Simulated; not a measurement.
**SrN2 (I4/mmm): equation of state**

The task here is to estimate one member of a computed series from the others.

Computed with an electronic-structure code (DFT PBE, scalar-relativistic, plane waves, PAW, unless a step's input says otherwise).

## The structure to begin with

Symmetry: I4/mmm, No. 139, tetragonal system. Conventional cell: a = 3.845 Å, b = 3.845 Å, c = 6.288 Å, α = 90.00°, β = 90.00°, γ = 90.00°. Sr (site symmetry 4/mmm) has 10 N at 2.52 to 2.79 Å in its first shell of neighbours. N (site symmetry 4mm) has 1 N at 1.25 Å in its first shell of neighbours.

As a file:

```cif
data_structure
_symmetry_space_group_name_H-M 'P 1'
_symmetry_Int_Tables_number 1
_cell_length_a 4.1564
_cell_length_b 4.1564
_cell_length_c 4.1564
_cell_angle_alpha 124.899
_cell_angle_beta 124.899
_cell_angle_gamma 81.706
_cell_volume 46.48
loop_
_atom_site_label
_atom_site_type_symbol
_atom_site_fract_x
_atom_site_fract_y
_atom_site_fract_z
_atom_site_occupancy
Sr1 Sr 0.00000 0.00000 0.00000 1
N1 N 0.40062 0.40062 0.00000 1
N2 N 0.59938 0.59938 0.00000 1
```

This cell comes from an earlier session at PBE: 15.492 Å³/atom at 0.00 GPa, on a 12×12×12 mesh.

Volume factors to run: 0.980, 1.020, 0.960, 1.040.

The first run:

Input file input.yaml:

```yaml
crystal:
  lattice:
    - [-1.9095624252, 1.9095624252, 3.1227422572]
    - [1.9095624252, -1.9095624252, 3.1227422572]
    - [1.9095624252, 1.9095624252, -3.1227422572]
  atoms:
    - { symbol: Sr, position: [0.0, 0.0, 0.0] }
    - { symbol: "N", position: [0.4006189578, 0.4006189578, 0.0] }
    - { symbol: "N", position: [0.5993810422, 0.5993810422, 0.0] }
basis:
  ecutwfc: 420
  ecutrho_ratio: 4
kpoints:
  mp_grid: { grid: [12, 12, 12] }
hamiltonian:
  xc: pbe
scf:
  occupations: { method: gaussian, width: 0.05 }
output:
  forces: true
  stress: true
  eigenvalues: true
relax:
  f_tol: 0.01
  max_steps: 40
  cell: { stress_tol: 0.1, fix: [volume] }
```

On the command line:

```console
$ dft run input.yaml --threads 2 --pin off --max-ram 2662MiB --backend cpu --events-out ev --progress --plain --runs-dir out
```

Among the steps run: Volume × 0.980; At 1.020 of the relaxed volume; Volume × 0.960; At 1.040 of the relaxed volume.

One table of the session follows, with a row left open; its other results are not shown here.

It belongs to the step «The fit». 

```
volume (Å³/atom)  energy (meV/atom)  pressure (GPa)
          14.873               5.52            2.95
          15.182               1.34            1.38
          15.492               0.00            0.00
          15.802                  ?               ?
          16.112               4.67           -2.34
```

Estimate the missing values for volume (Å³/atom) = 15.802.

Worked estimate for «energy (meV/atom)». A straight line through the neighbours (15.492, 0.00) and (16.112, 4.67) gives 0.00 + (4.67 − 0.00) × (15.802 − 15.492) / (16.112 − 15.492) = 2.33; a parabola fitted to 3 rows on both sides gives 1.11.

The run gave: energy (meV/atom): 1.21; pressure (GPa): -1.25. In «energy (meV/atom)» the line misses by +1.12 and the parabola by -0.10.

Wall-clock times with 3 atoms in the input, where recorded: PBE fixed-volume relaxation (4 runs), 13 to 15 s each; PBE single point, 20 s. They ran on 2 threads of Arm Neoverse V2. The times give a sense of scale, and aren't a controlled comparison. The hosts were shared with other jobs. The program was a development build.
